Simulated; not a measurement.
# LuN (Fm-3m): further runs

One crystal, LuN, is run at these levels: PBE; tasks: single point.

Program: an electronic-structure code. These are calculated values, not measurements. Logs are shortened: lines on timing, memory, paths and dates and some standing lists are left out, and cuts for length are marked.

### 1 The crystal as given

It takes space group Fm-3m (No. 225, cubic). The conventional cell has a = 4.766 Å, b = 4.766 Å, c = 4.766 Å, α = 90.00°, β = 90.00°, γ = 90.00°. Around Lu (site symmetry m-3m) lie 6 N at 2.38 Å. N (site symmetry m-3m) is surrounded by 6 Lu at 2.38 Å.

### 2 Single point, PBE

File input.yaml:

```yaml
crystal:
  lattice:
    - [0.0, 2.383, 2.383]
    - [2.383, 0.0, 2.383]
    - [2.383, 2.383, 0.0]
  atoms:
    - { symbol: Lu, position: [0.0, 0.0, 0.0] }
    - { symbol: "N", position: [0.5, 0.5, 0.5] }
hamiltonian:
  xc: pbe
  pseudopotentials: { kind: paw }
kpoints:
  mp_grid: { grid: [10, 10, 10] }
scf:
  occupations: { method: gaussian, width: 0.022 }
output:
  forces: true
  stress: true
  eigenvalues: true
```

Potentials or basis: built-in PAW.

Command:

```
> dft run input.yaml --threads 2 --pin off --max-ram 5632MiB --backend cpu --events-out ev --progress --plain --runs-dir out
```

The program printed:

```text
Warning: RAYON_NUM_THREADS=2 ignored (pool sized by the plan → 2); use --threads N
Engine: dft, aarch64-unknown-linux-gnu
Pseudopotentials: kind: paw
Pseudopotential: Lu, paw, valence charge 25, recommended cutoff 420 eV (normal), Lu.paw
Pseudopotential: N, paw, valence charge 5, recommended cutoff 420 eV (normal), N.paw
Functional definition: PBE
  parameter kappa = 0.804
  parameter beta = 0.06672455060314922
  exchange = pbe_x(kappa = kappa, mu = beta*pi^2/3)
  correlation = pbe_c(beta = beta)
Crystal: 2 atoms, lattice volume = 27.065 Å³
Basis set: ecut = 420 eV, 531 PW (Γ), exchange–correlation on 48×48×48 points (8 copies of the dense FFT grid, shifted against one another)
Bands: 19, of which v1, the nominal top of the filled ones, is band 15 counted from 1 (14 counted from 0)
Symmetry: 48 space group operations
Space group: Fm-3m (ITA 225), of the structure as read, at distance tolerance 3.0e-5 Å
k-points: 47 of 1000
Non-local potential: Lu, projectors of the file, l = 0: 3, l = 1: 2, l = 2: 2, l = 3: 3
Non-local potential: N, projectors of the file, l = 0: 2, l = 1: 2, l = 2: 1
PAW form: soft (Blöchl's): semilocal exchange-correlation on the pseudo side does not see the compensation charge
PAW one-centre angular grid: Lu, 590 points (default); XC on 64 Gauss nodes
PAW one-centre angular grid: N, 110 points (default); XC on 64 Gauss nodes
Initial density: superposition of atomic densities (neutral atoms: chi_scale 0, normalization atom), corrected by the library's trained network
Initial wavefunctions: pseudopotential atomic-orbital guess
Functional: x = pbe(κ = 0.804, μ = 0.2195149727645171), c = pbe(β = 0.06672455060314922)
SCF iter   1: F=—  HF=-15119.952419 eV  |F-HF|=—  |Δ(HF+E_count)|=         —  Δρ=7.13e-4  dr2=9.12e-5  ethr=1.77e-3  ⟨swp⟩=5.1  Hψ=5088  notcnv=0
preconditioner: auto → none  [insulator: Δε(μ)=0.084 eV  Ē_g=14.384 eV  σ=0.022 eV  W_gap=0.99  n_scr=14 (ndim 8)  ℏωp=37.8 eV  f_vac=0.000  D(μ)=0.01/eV (n_scr^D=0)  ε∞_Penn≈7.9]
SCF iter   2: F=—  HF=-15119.949791 eV  |F-HF|=—  |Δ(HF+E_count)|=   2.63e-3  Δρ=2.92e-4  dr2=8.66e-6  ethr=3.04e-7  ⟨swp⟩=4.4  Hψ=3389  notcnv=0
SCF iter   3: F=—  HF=-15119.949763 eV  |F-HF|=—  |Δ(HF+E_count)|=   2.80e-5  Δρ=2.30e-4  dr2=4.96e-6  ethr=2.89e-8  ⟨swp⟩=3.1  Hψ=2172  notcnv=0
SCF iter   4: F=—  HF=-15119.949767 eV  |F-HF|=—  |Δ(HF+E_count)|=   4.02e-6  Δρ=7.86e-5  dr2=4.87e-7  ethr=1.65e-8  ⟨swp⟩=2.1  Hψ=1617  notcnv=0
SCF iter   5: F=—  HF=-15119.949769 eV  |F-HF|=—  |Δ(HF+E_count)|=   1.83e-6  Δρ=3.19e-5  dr2=6.16e-8  ethr=1.62e-9  ⟨swp⟩=2.7  Hψ=1629  notcnv=0
SCF iter   6: F=-15119.949769 eV  HF=-15119.949769 eV  |F-HF|=5.80e-8  |Δ(HF+E_count)|=   1.58e-8  Δρ=9.95e-6  dr2=4.79e-9  ethr=2.05e-10  ⟨swp⟩=8.6  Hψ=5705  notcnv=0
SCF 1 converged in 6 iterations: F = -15119.949769 eV  dr2 = 4.79e-9
SCF converged after 6 iterations
Free energy (F): -15119.949769 eV
Harris-Foulkes:  -15119.949769 eV  (|F-HF|=5.80e-8)
Internal energy: -15119.949768 eV  (E = F + TS)
E sigma→0 (E₀):  -15119.949769 eV
Entropy (-TS):   -0.000001 eV (-0.001 meV/atom)
Fermi energy:    16.637256 eV
--- Per-component energies (eV) ---
  E_band       = 151.494281
  E_kinetic    = 552.520267
  E_local      = -6177.303999  (includes V_loc(G=0)·N_el)
  E_nonlocal   = 619.596697
  E_hartree    = 2580.265884
  E_xc         = -280.951265
  E_vxc        = -338.257311  (∫ρ·V_xc dr)
  E_paw        = -7500.502789  (= ΣΔE_a)
  E_vpaw       = 334.408249  (= ΣTr[D̂ρ^β])
  E_aug_tail   = 0.000164  (compensation charges beyond the density's cutoff)
  E_ewald      = -4913.574726
  E_smearing   = -0.000001  (= −TS)
  E_closure    = 0.000000  (closes the sum)
  Σ components = -15119.949769   (vs F -15119.949769, Δ=0.00e0)
--- Forces (eV/Å), atoms counted from 1 ---
  atom   1  Lu    -0.00000000     0.00000000     0.00000000
  atom   2  N      0.00000000     0.00000000     0.00000000
  max |Σ_I F_I| component: 1.23e-29 eV/Å
--- Stress (GPa, compression-positive) ---
       -0.471974      -0.000000      -0.000000
       -0.000000      -0.471974       0.000000
        0.000000       0.000000      -0.471974
  P = ⅓ Tr σ = -0.4720 GPa (-4.720 kbar)
--- Band table (eV; the first three rows and the last of 47) ---
  k-point 0: bands = ["-37.9344", "-8.3985", "-8.3985", "-8.3985", "2.6578", "13.0460", "13.0460", "13.0460", "13.2277", "13.4033", "13.4033", "13.4033", "16.6814", "16.6814", "16.6814", "19.8634", "19.8634", "19.8634", "19.9992"]
  k-point 1: bands = ["-37.9300", "-8.4857", "-8.4054", "-8.4054", "2.8387", "13.0043", "13.0567", "13.0567", "13.2339", "13.3917", "13.3917", "13.4037", "15.9308", "16.2960", "16.2960", "19.9153", "20.1487", "20.1487", "20.7501"]
  k-point 2: bands = ["-37.9185", "-8.7050", "-8.4235", "-8.4235", "3.3184", "12.8425", "13.0925", "13.0925", "13.2509", "13.3638", "13.3638", "13.4047", "14.6585", "15.5114", "15.5114", "20.1357", "20.8950", "20.8950", "22.1484"]
  k-point 46: bands = ["-37.8733", "-8.9287", "-8.8022", "-8.6933", "3.9451", "12.9810", "13.2140", "13.2799", "13.3386", "13.3436", "13.3583", "13.3885", "14.3029", "14.3603", "14.5877", "19.7840", "21.9676", "24.6458", "25.4009"]
```

It took 1.1 s on 2 threads of Arm Neoverse V1, shared host; peak memory 0.3 GiB.

What came out:

```
Free energy : -15119.9498 eV
Pressure    : -0.5 GPa
```

Caveat: the pressure holds a Pulay correction of +0.4 GPa for the finite cutoff.

### 3 Single point, PBE

Changes to input.yaml since step 2:

```diff
@@ -14,3 +14,3 @@
 scf:
-  occupations: { method: gaussian, width: 0.022 }
+  occupations: { method: gaussian, width: 0.023 }
 output:
```

Potentials or basis: built-in PAW.

Command:

```
> dft run input.yaml --threads 2 --pin off --max-ram 5632MiB --backend cpu --events-out ev --progress --plain --runs-dir out
```

Wall time 1 s (2 threads of Arm Neoverse V1, shared host); peak memory 0.3 GiB.

The run converged. Its results:

```
Free energy : -15119.9498 eV
Pressure    : -0.5 GPa
```

Levels at points of the mesh, in eV from the Fermi level:
```csv
k point,band 12,band 13,band 14,band 15,band 16,band 17,band 18,band 19
"(0.00, 0.00, 0.00)",-3.23,0.04,0.04,0.04,3.23,3.23,3.23,3.36
"(0.00, 0.00, -0.50)",-3.23,-3.23,-2.72,-2.72,5.97,6.66,6.90,6.90
"(0.00, -0.50, -0.50)",-3.28,-2.38,-0.62,-0.62,-0.04,7.47,7.55,8.75
```

Caveat: the pressure holds a Pulay correction of +0.4 GPa for the finite cutoff. The run has no spin-orbit coupling, so splittings on Lu are missing.

### 4 Single point, PBE

Changes to input.yaml since step 3:

```diff
@@ -14,3 +14,3 @@
 scf:
-  occupations: { method: gaussian, width: 0.023 }
+  occupations: { method: gaussian, width: 0.024 }
 output:
```

Command:

```
> dft run input.yaml --threads 2 --pin off --max-ram 5632MiB --backend cpu --events-out ev --progress --plain --runs-dir out
```

Run time: 1 s. Hardware: 2 threads of Arm Neoverse V1, shared host; peak memory 0.3 GiB.

The run converged. Its results:

| Property | Result |
| --- | --- |
| Free energy | -15119.9498 eV |
| Pressure | -0.5 GPa |

Levels at points of the mesh, in eV from the Fermi level:
```csv
k point,band 13,band 14,band 15,band 16,band 17,band 18
"(0.00, 0.00, 0.00)",0.04,0.04,0.04,3.23,3.23,3.23
"(0.00, 0.00, -0.50)",-3.23,-2.72,-2.72,5.97,6.66,6.90
"(0.00, -0.50, -0.50)",-2.38,-0.62,-0.62,-0.04,7.47,7.55
```

Caveat: the pressure holds a Pulay correction of +0.4 GPa for the finite cutoff. Spin-orbit coupling is left out, which matters for the levels of Lu.

### 5 The runs side by side

```csv
smearing,pressure (GPa)
gaussian 0.022 eV,-0.5
gaussian 0.023 eV,-0.5
gaussian 0.024 eV,-0.5
```

Alike in all rows: task single point; level PBE; potentials or basis built-in PAW; no spin polarisation; cell as given; k mesh 10 × 10 × 10; cutoff (eV) 420.

Absolute energies hang on the potentials; compare differences alone.
